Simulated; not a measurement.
Debugging a convergence test of the plane-wave cutoff of CuI, space group R-3m (unnamed code's Python interface).

The script, `cui.py`:
```python
"""Convergence of CuI with the plane-wave cutoff."""

import dft as az
from ase import Atoms

atoms = Atoms(
    ["Cu", "Cu", "I", "I"],
    scaled_positions=[
        (0.1293, 0.1293, 0.1293),
        (0.8707, 0.8707, 0.8707),
        (0.0, 0.0, 0.0),
        (0.5, 0.5, 0.5),
    ],
    cell=[
        (2.0775, 1.199445, 6.826667),
        (-2.0775, 1.199445, 6.826667),
        (0.0, -2.39889, 6.826667),
    ],
    pbc=True,
)
system = az.Crystal.from_ase(atoms)

base = (
    system.calculation()
    .functional("lda")
    .kpoints(6, 6, 6)
    .occupations("Fixed")
    .scf(tolerance=1e-09)
    .band_table()
)

rows = []
for value in [300, 375, 450, 525]:
    summary = base.basis(value).run().report
    rows.append((value, summary["free_energy_ev"] / len(summary["lattice"]["sites"]), summary["n_iterations"], summary["gap_by_band_count_ev"], summary["n_pw"]))

print(" cutoff (eV)   F/atom (eV)    iterations  gap by band count (eV)   plane waves")
for row in rows:
    print(f"{str(row[0]):>12s}  {row[1]:12.5f}  {row[2]:12d}  {row[3]:22.3f}  {row[4]:12d}")

# differences from the last row
for row in rows[:-1]:
    shift = 1000 * (row[1] - rows[-1][1])
    print(f"{row[0]}: {shift:+.2f} meV/atom" + ("  (within 5 meV)" if abs(shift) < 5 else ""))
```

`python cui.py` gives:
```text
DeckWarning: basis.ecutwfc = 300 eV is below the records' recommended 420 eV, and the density's cutoff is lower with it unless basis.ecutrho_ratio is high enough to keep the records' density cutoff: compare with a run at a higher cutoff
RunWarning: iter 1: σ=0 fill of 36 bands saw a band overlap (occupied 8.9060 eV > unoccupied 8.8899 eV) — on an unconverged iterate often a transient of an unconverged empty band; one that stands at the close is told there (band_overlap_at_count); if the run fails to converge, the spectrum is likely genuinely metallic at σ=0 — use a smearing of finite width or the tetrahedron method (which not every kind of run takes: see the entry of scf.occupations.method in the input reference), with at [...]
RunWarning: a fill by count may have filled part of one level: at k-index 0 the highest filled band, 8.931456 eV, and the lowest empty band, 8.931456 eV, stand 8.882e-15 eV apart, within the solve's uncertainty, 3.162e-5 eV. If they are one level, whatever splits it, however little, can move the result. A smearing (`scf.occupations.method` with a `width`) well over the split that the run's distortions make, where the deck can take one, can fill the level evenly. On an open shell (a free atom, a [...]
RunWarning: the bands overlap at the fill by count (36 filled at each k-point of a channel): the highest filled level, 8.931456 eV at k-index 0, stands 0.0874 eV over the lowest empty one, 8.844047 eV at k-index 13, so that a fill of the lowest levels lies lower and no gap is reported. A metal, or a carrier in a host's bands, wants a smearing of finite width or the tetrahedron method (`scf.occupations.method`). A defect's level that its images broaden is meant whole, and this fill is then the [...]
DeckWarning: basis.ecutwfc = 375 eV is below the records' recommended 420 eV, and the density's cutoff is lower with it unless basis.ecutrho_ratio is high enough to keep the records' density cutoff: compare with a run at a higher cutoff
 cutoff (eV)   F/atom (eV)    iterations  gap by band count (eV)   plane waves
         300   -6955.39553            10                  -0.087          1219
         375   -6955.55995            11                  -0.090          1701
         450   -6955.56286            11                  -0.090          2183
         525   -6955.56385            11                  -0.090          2815
300: +168.32 meV/atom
375: +3.89 meV/atom  (within 5 meV)
450: +0.98 meV/atom  (within 5 meV)
```
(Warnings from the package without file and line, shortened, repeats left out.)

The script ran to its end, but the result can't be trusted. Why?

The fault: fixed occupations, though the bands overlap at this level of theory. The correction:

```diff
--- before
+++ after
@@ -26,5 +26,4 @@
     .kpoints(6, 6, 6)
-    .occupations("Fixed")
+    .occupations("fermi_dirac", width=0.1)
     .scf(tolerance=1e-09)
-    .band_table()
 )
@@ -34,7 +33,7 @@
     summary = base.basis(value).run().report
-    rows.append((value, summary["free_energy_ev"] / len(summary["lattice"]["sites"]), summary["n_iterations"], summary["gap_by_band_count_ev"], summary["n_pw"]))
+    rows.append((value, summary["free_energy_ev"] / len(summary["lattice"]["sites"]), summary["n_iterations"], summary["n_pw"]))
 
-print(" cutoff (eV)   F/atom (eV)    iterations  gap by band count (eV)   plane waves")
+print(" cutoff (eV)   F/atom (eV)    iterations   plane waves")
 for row in rows:
-    print(f"{str(row[0]):>12s}  {row[1]:12.5f}  {row[2]:12d}  {row[3]:22.3f}  {row[4]:12d}")
+    print(f"{str(row[0]):>12s}  {row[1]:12.5f}  {row[2]:12d}  {row[3]:12d}")
```

The mended script runs so:

```console
$ python cui.py
DeckWarning: basis.ecutwfc = 300 eV is below the records' recommended 420 eV, and the density's cutoff is lower with it unless basis.ecutrho_ratio is high enough to keep the records' density cutoff: compare with a run at a higher cutoff
DeckWarning: basis.ecutwfc = 375 eV is below the records' recommended 420 eV, and the density's cutoff is lower with it unless basis.ecutrho_ratio is high enough to keep the records' density cutoff: compare with a run at a higher cutoff
 cutoff (eV)   F/atom (eV)    iterations   plane waves
         300   -6955.39811             9          1219
         375   -6955.56261             9          1701
         450   -6955.56552             9          2183
         525   -6955.56651             9          2815
300: +168.40 meV/atom
375: +3.89 meV/atom  (within 5 meV)
450: +0.98 meV/atom  (within 5 meV)
```
(Warnings from the package without file and line.)

Notes:
- The mesh is modest for a metal, so energies can be off by several to tens of meV an atom and pressures by half a GPa or more; differences at equal mesh fare better.
- Without a Hubbard U or exact exchange, semilocal functionals often make such 3d compounds metallic or too weakly gapped.
- The starting cell is as deposited in a crystallographic database; the results hold for this polymorph, which needn't be the stable one.
- Shifts are counted from the last row, which is itself no proven limit.
- Run time: 30 s on 1 thread of Arm Neoverse V1, on a shared host, peak memory 0.51 GiB.
